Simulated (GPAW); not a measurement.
# ErBi (Fm-3m) in GPAW: equation of state with rSCAN

Aim: the equation of state of ErBi with rSCAN.

Everything below comes from runs of GPAW 26.7.0. Logs are shortened: lines on timing, memory, paths and dates and some standing lists are left out, and cuts for length are marked. The log counts tension as positive stress, the text compression.

**1. The structure**

The structure is cubic, space group Fm-3m (No. 225). The conventional cell has a = 6.186 Å, b = 6.186 Å, c = 6.186 Å, α = 90.00°, β = 90.00°, γ = 90.00°. Bi (site symmetry m-3m) is surrounded by 6 Er at 3.09 Å. Around Er (site symmetry m-3m) lie 6 Bi at 3.09 Å.

**2. Equation of state, rSCAN, collinear spin, ferromagnetic start**

Input file run.py:

```python
from ase.eos import EquationOfState
from ase.io import Trajectory, read
from ase.units import GPa
from gpaw import GPAW, PW

atoms = read('ErBi.xyz')
atoms.set_initial_magnetic_moments([0.0, 3.0])

traj = Trajectory('eos.traj', 'w')
volumes, energies = [], []
for x in [0.94, 0.96, 0.98, 1.0, 1.02, 1.04, 1.06]:
    a = atoms.copy()
    a.set_cell(atoms.cell * x**(1 / 3), scale_atoms=True)
    calc = GPAW(mode=PW(800),
                xc='MGGA_X_RSCAN+MGGA_C_RSCAN',
                kpts={'size': (5, 5, 5), 'gamma': True},
                occupations={'name': 'fermi-dirac', 'width': 0.05},
                nbands=34,
                convergence={'density': 1e-05, 'energy': 1e-05},
                maxiter=150,
                txt=f'eos-{x:.2f}.txt')
    a.calc = calc
    energies.append(a.get_potential_energy(force_consistent=True))
    volumes.append(a.get_volume())
    p = -a.get_stress()[:3].mean() / GPa
    calc.write(f'eos-{x:.2f}.gpw')
    traj.write(a)
    print(f'{x:.2f} {volumes[-1]:10.4f} A^3 {energies[-1]:14.6f} eV {p:9.3f} GPa', flush=True)

v0, e0, B = EquationOfState(volumes, energies, eos='birchmurnaghan').fit()
print(f'V0 = {v0:.4f} A^3, E0 = {e0:.6f} eV, B0 = {B / GPa:.2f} GPa')
```

Input file ErBi.xyz:

```xyz
2
Lattice="0.0000000000 3.0930000000 3.0930000000 3.0930000000 0.0000000000 3.0930000000 3.0930000000 3.0930000000 0.0000000000" Properties=species:S:1:pos:R:3 pbc="T T T"
Bi     0.0000000000      0.0000000000      0.0000000000
Er     3.0930000000      3.0930000000      3.0930000000
```

Potentials or basis: GPAW PAW data sets (gpaw-data 1.2.1), pw.

Command:

```bash
$ OMP_NUM_THREADS=1 python run.py
```

The log of the run:

```text
__  _  _
 | _ |_)|_||  |
 |__||  | ||/\| - 26.7.0

Input parameters:
  mode=PW(ecut=800.0),
  convergence={'density': 1e-05, 'energy': 1e-05},
  kpts=MonkhorstPack(size=(5, 5, 5), gamma=True),
  maxiter=150,
  nbands=34,
  occupations=Occupations(name='fermi-dirac', width=0.05),
  xc=XC(name='MGGA_X_RSCAN+MGGA_C_RSCAN')

Diagonalizing LCAO Hamiltonian
Converting LCAO to pw mode

                Er

       Bi

Atoms  # Å, Bohr magnetons
|   | symbol |        x |        y |        z |    initial magnetic moments |
|---|--------|----------|----------|----------|-----------------------------|
| 0 |     Bi | 0.000000 | 0.000000 | 0.000000 | ( 0.0000,  0.0000,  0.0000) |
| 1 |     Er | 3.029860 | 3.029860 | 3.029860 | ( 0.0000,  0.0000,  3.0000) |

Unit cell  # Å
| periodic |        x |        y |        z |  lengths |    angles |
|----------|----------|----------|----------|----------|-----------|
|      yes | 0.000000 | 3.029860 | 3.029860 | 4.284869 | 60.000000 |
|      yes | 3.029860 | 0.000000 | 3.029860 | 4.284869 | 60.000000 |
|      yes | 3.029860 | 3.029860 | 0.000000 | 4.284869 | 60.000000 |

Number of symmetries: 48
Symmetry operations  # r_c * U_cc + t_c -> r_c
|    | kind |            matrix            |
|----|------|------------------------------|
|  0 |  σ   |  1, 0, 0,  1, 0,-1,  1,-1, 0 |
|  1 |  C2  |  1, 0, 0,  1,-1, 0,  1, 0,-1 |
|  2 |  E   |  1, 0, 0,  0, 1, 0,  0, 0, 1 |
|  3 |  σ   |  1, 0, 0,  0, 0, 1,  0, 1, 0 |
|  4 |  C4  |  1, 0,-1,  1, 0, 0,  1,-1, 0 |
|  5 |  S6  |  1, 0,-1,  1,-1, 0,  1, 0, 0 |
|  6 |  σ   |  1, 0,-1,  0, 1,-1,  0, 0,-1 |
|  7 |  C3  |  1, 0,-1,  0, 0,-1,  0, 1,-1 |
|  8 |  S6  |  1,-1, 0,  1, 0, 0,  1, 0,-1 |
|  9 |  C4  |  1,-1, 0,  1, 0,-1,  1, 0, 0 |
| 10 |  C3  |  1,-1, 0,  0,-1, 1,  0,-1, 0 |
| 11 |  σ   |  1,-1, 0,  0,-1, 0,  0,-1, 1 |
| 12 |  σ   |  0, 1, 0,  1, 0, 0,  0, 0, 1 |
| 13 |  C4  |  0, 1, 0,  0, 1,-1, -1, 1, 0 |
| 14 |  C3  |  0, 1, 0,  0, 0, 1,  1, 0, 0 |
| 15 |  S6  |  0, 1, 0, -1, 1, 0,  0, 1,-1 |
| 16 |  C2  |  0, 1,-1,  1, 0,-1,  0, 0,-1 |
| 17 |  σ   |  0, 1,-1,  0, 1, 0, -1, 1, 0 |
| 18 |  S4  |  0, 1,-1,  0, 0,-1,  1, 0,-1 |
| 19 |  C4  |  0, 1,-1, -1, 1, 0,  0, 1, 0 |
| 20 |  C3  |  0, 0, 1,  1, 0, 0,  0, 1, 0 |
| 21 |  σ   |  0, 0, 1,  0, 1, 0,  1, 0, 0 |
| 22 |  S6  |  0, 0, 1,  0,-1, 1, -1, 0, 1 |
| 23 |  C4  |  0, 0, 1, -1, 0, 1,  0,-1, 1 |
| 24 |  S4  |  0, 0,-1,  1, 0,-1,  0, 1,-1 |
| 25 |  C3  |  0, 0,-1,  0, 1,-1,  1, 0,-1 |
| 26 |  C2  |  0, 0,-1,  0,-1, 0, -1, 0, 0 |
| 27 |  S6  |  0, 0,-1, -1, 0, 0,  0,-1, 0 |
| 28 |  S4  |  0,-1, 1,  1,-1, 0,  0,-1, 0 |
| 29 |  C4  |  0,-1, 1,  0, 0, 1, -1, 0, 1 |
| 30 |  C2  |  0,-1, 1,  0,-1, 0,  1,-1, 0 |
| 31 |  σ   |  0,-1, 1, -1, 0, 1,  0, 0, 1 |
| 32 |  C3  |  0,-1, 0,  1,-1, 0,  0,-1, 1 |
| 33 |  S6  |  0,-1, 0,  0, 0,-1, -1, 0, 0 |
| 34 |  S4  |  0,-1, 0,  0,-1, 1,  1,-1, 0 |
| 35 |  C2  |  0,-1, 0, -1, 0, 0,  0, 0,-1 |
| 36 |  C2  | -1, 1, 0,  0, 1, 0,  0, 1,-1 |
| 37 |  S6  | -1, 1, 0,  0, 1,-1,  0, 1, 0 |
| 38 |  S4  | -1, 1, 0, -1, 0, 1, -1, 0, 0 |
| 39 |  C3  | -1, 1, 0, -1, 0, 0, -1, 0, 1 |
| 40 |  S6  | -1, 0, 1,  0, 0, 1,  0,-1, 1 |
| 41 |  C2  | -1, 0, 1,  0,-1, 1,  0, 0, 1 |
| 42 |  C3  | -1, 0, 1, -1, 1, 0, -1, 0, 0 |
| 43 |  S4  | -1, 0, 1, -1, 0, 0, -1, 1, 0 |
| 44 |  C2  | -1, 0, 0,  0, 0,-1,  0,-1, 0 |
| 45 |  i   | -1, 0, 0,  0,-1, 0,  0, 0,-1 |
| 46 |  σ   | -1, 0, 0, -1, 1, 0, -1, 0, 1 |
| 47 |  C2  | -1, 0, 0, -1, 0, 1, -1, 1, 0 |

BZ-sampling:
  Number of BZ points: 125
  Number of IBZ points: 10

  Monkhorst-Pack size: [5, 5, 5]
  Monkhorst-Pack shift: [0, 0, 0]

K-points  # in reciprocal-cell coordinates
|   |                                coordinates |     weight |
|---|--------------------------------------------|------------|
| 0 | (  0.00000000,   0.00000000,   0.00000000) | 0.00800000 |
| 1 | (  0.20000000,   0.20000000,   0.00000000) | 0.04800000 |
| 2 | (  0.20000000,   0.20000000,   0.20000000) | 0.06400000 |
| 3 | (  0.40000000,   0.20000000,  -0.20000000) | 0.19200000 |
| 4 | (  0.40000000,   0.20000000,   0.20000000) | 0.09600000 |
| 5 | (  0.40000000,   0.40000000,  -0.40000000) | 0.19200000 |
| 6 | (  0.40000000,   0.40000000,  -0.20000000) | 0.09600000 |
| 7 | (  0.40000000,   0.40000000,   0.00000000) | 0.04800000 |
| 8 | (  0.40000000,   0.40000000,   0.20000000) | 0.19200000 |
| 9 | (  0.40000000,   0.40000000,   0.40000000) | 0.06400000 |

Plane wave coefficients: 2870
Cutoff: 800.0 eV

Spin-components: 2 (collinear spins)
Bands:           34
Projectors:      14
Spin-degeneracy: 1
Datatype:        complex128

Parallelization:
  kpt:    1
  domain: 1
  band:   1

Density:
  Valence electrons: 37.0
  Components: 2
  Grid points: [28 28 28]
  Charge: 0.0  # |e|

Potential:
  Grid points: [28 28 28]

species:
  Bi:
    name:    Bismuth
    Z:       83.0
    valence: 15
    core:    68
    charge:  0.0  # [|e|]
    compensation charges:
      type: gauss
      rc: 0.38  # [Å]
      lmax: 2
    cutoffs:
      filter: 2.23  # [Å]
      core: 2.33  # [Å]
    projectors
    | kind |    occ | energy [eV] | rcut [Å] |
    |------|--------|-------------|----------|
    |   6s |  2.000 |     -14.385 |    1.286 |
    |   6p |  3.000 |      -4.580 |    1.275 |
    |   5d | 10.000 |     -27.119 |    1.349 |
    |    s |        |      12.827 |    1.286 |
    |    p |        |      22.631 |    1.275 |
    |    d |        |       0.093 |    1.349 |

    Using partial waves for Bi as LCAO basis

  Er:
    name:    Erbium
    Z:       68.0
    valence: 22
    core:    46
    charge:  0.0  # [|e|]
    compensation charges:
      type: gauss
      rc: 0.35  # [Å]
      lmax: 2
    cutoffs:
      filter: 1.16  # [Å]
      core: 1.71  # [Å]
    projectors
    | kind |    occ | energy [eV] | rcut [Å] |
    |------|--------|-------------|----------|
    |   5s |  2.000 |     -51.863 |    1.164 |
    |   6s |  2.000 |      -3.832 |    1.164 |
    |   5p |  6.000 |     -26.385 |    1.164 |
    |   6p |  0.000 |      -1.134 |    1.164 |
    |   5d |  0.000 |      -0.915 |    1.164 |
    |   4f | 12.000 |      -3.131 |    1.164 |
    |    d |        |      26.296 |    1.164 |
    |    f |        |      24.080 |    1.164 |

    Using partial waves for Er as LCAO basis

Reference energy: -940945.212659  # eV

eigensolver:
  PPCG
  Converge bands: occupied
  niter=2

density mixing:
  MSR1-Mixer
  Pratt-step length: 0.05
  Maximum mixing coefficient: 0.75
  Old densities: 10
  SVD Regularization: 0.005
  Good broyden scale: 1.0
  Trust region scale: 1.0
  Backstep threshold: 4.0
  History deletion threshold: 6.0
  Fourier metric: weight=20.0, sigma=0.015

occupation numbers:
  Fermi-Dirac:
    width: 0.0500  # eV

poisson solver:
  ecut: 6400.0  # eV

xc functional:
  name: MGGA_X_RSCAN+MGGA_C_RSCAN with 2 nearest neighbor stencil

convergence criteria:
- Maximum integral of absolute [dens]ity change: 1e-05 electrons / valence electron
- Maximum [total energy] change in last 3 cyles: 1e-05 eV / valence electron
- Maximum integral of absolute [eigenst]ate change: 4e-08 eV^2 / valence electron
maximum number of iterations: 150

SCF iterations
|iter     | |      energy | eigst |  dens |  magmom |
|---------|-|-------------|-------|-------|---------|
|iter:   1| | -137.229461 | +0.18 |       |  +2.8278|
|iter:   2| | -117.962612 | -1.30 | -0.66 |  +2.7014|
|iter:   3| | -278.161277 | +0.45 | -0.70 |  +1.1048|
|iter:   4| | -119.107410 | +0.75 | -0.18 |  +1.1008|
|iter:   5| | -114.339030 | -0.56 | -0.54 |  +2.0122|
|iter:   6| | -114.704213 | -1.97 | -1.15 |  +2.1162|
|iter:   7| | -114.784911 | -2.70 | -1.28 |  +2.3133|
|iter:   8| | -114.859712 | -2.88 | -1.58 |  +2.5057|
|iter:   9| | -114.900726 | -3.89 | -1.93 |  +2.5566|
|iter:  10| | -115.003834 | -3.20 | -2.00 |  +2.6542|
|iter:  11| | -115.000238 | -3.61 | -2.10 |  +2.6931|
|iter:  12| | -115.000184 | -3.84 | -2.51 |  +2.7255|
|iter:  13| | -114.999563 | -4.67 | -2.68 |  +2.7047|
|iter:  14| | -114.998234 | -4.87 | -3.03 |  +2.6854|
|iter:  15| | -114.998561 | -6.21 | -3.53 |  +2.6844|
|iter:  16| | -114.998867 | -6.40 | -3.99 |  +2.6833|
|iter:  17| | -114.998881c| -7.64c| -4.20 |  +2.6834|
|iter:  18| | -114.998899c| -7.64c| -4.85 |  +2.6834|
|iter:  19| | -114.998897c| -8.03c| -5.28c|  +2.6833|

Converged in 19 steps
Energy contributions relative to reference atoms: (reference = -940945.212659)

Energy contributions:
  Kinetic:         -13.693097
  Coulomb:          14.989115
  Zero:             -0.991853
  External:          0.000000
  Xc:             -115.252891
  Entropy:          -0.100342
  Spinorbit:         0.000000
  ----------------------------
  Free energy:    -115.049068
  Extrapolated:   -114.998897

dipole moment: (-23.504223, -23.504223, -23.504223)  # |e|*Ang

Total magnetic moment: (0.000000, 0.000000, 2.683328)

Local magnetic moments
|        x |        y |        z |
|----------|----------|----------|
| 0.000000 | 0.000000 | 0.019090 |  # Bi   0
| 0.000000 | 0.000000 | 2.584408 |  # Er   1

Fermi level: 8.219
Eigenvalues  # (at kpt = [0.000, 0.000, 0.000])
| band index |      eig [eV] | occ [0-1] |      eig [eV] | occ [0-1] |
|------------|---------------|-----------|---------------|-----------|
|          0 |       -42.684 |     1.000 |       -41.274 |     1.000 |
|        ... |               |           |               |           |
|          9 |        -3.509 |     1.000 |        -3.431 |     1.000 |
|         10 |         4.797 |     1.000 |         7.485 |     1.000 |
|         11 |         4.797 |     1.000 |         7.906 |     0.998 |
|         12 |         4.797 |     1.000 |         7.906 |     0.998 |
|         13 |         5.659 |     1.000 |         7.906 |     0.998 |
|         14 |         5.659 |     1.000 |         8.104 |     0.908 |
|         15 |         5.659 |     1.000 |         8.104 |     0.908 |
|         16 |         5.966 |     1.000 |         8.104 |     0.908 |
|         17 |         9.865 |     0.000 |        10.281 |     0.000 |
|         18 |         9.865 |     0.000 |        10.281 |     0.000 |
|         19 |         9.865 |     0.000 |        10.281 |     0.000 |
|         20 |        10.581 |     0.000 |        10.714 |     0.000 |
|         21 |        10.581 |     0.000 |        10.714 |     0.000 |
|         22 |        10.581 |     0.000 |        10.714 |     0.000 |
|         23 |        11.431 |     0.000 |        11.841 |     0.000 |
|         24 |        11.431 |     0.000 |        11.841 |     0.000 |
|        ... |               |           |               |           |
|         33 |        26.771 |     0.000 |        27.236 |     0.000 |

No gap
No difference between direct/indirect transitions

Stress tensor  # eV/Ang^3
|         x |         y |         z |
|-----------|-----------|-----------|
| -0.059864 |  0.000000 |  0.000000 |
|  0.000000 | -0.059864 | -0.000000 |
|  0.000000 | -0.000000 | -0.059864 |

# Writing to eos-0.94.gpw (mode='')
```

Run time: 12 min. Hardware: 1 thread of AMD EPYC 9R45 (Zen 5), shared host; peak memory 4.8 GiB.

Results:

```
Equilibrium volume : 32.40 Å³/atom (rough: see the caveat)
Bulk modulus       : 45 GPa (rough)
```

Energy against volume, from the lowest point:
| volume (Å³/atom) | energy (meV/atom) |
| --- | --- |
| 27.814 | 115.65 |
| 28.406 | 83.07 |
| 28.998 | 56.59 |
| 29.590 | 35.55 |
| 30.181 | 19.39 |
| 30.773 | 7.68 |
| 31.365 | 0.00 |

Caveat: one-centre terms of the f shell are cut off; the magnetic or orbital state may not be the lowest; the minimum lies near or beyond the end of the volumes run; the PAW data sets were made with another functional, which shifts forces and pressure a little; spin-orbit coupling is left out, which moves the levels of the heavy elements; without U or exact exchange the f levels are misplaced, which can close gaps and shift moments and volumes. The state reached can hang on the start; a lower one may exist.
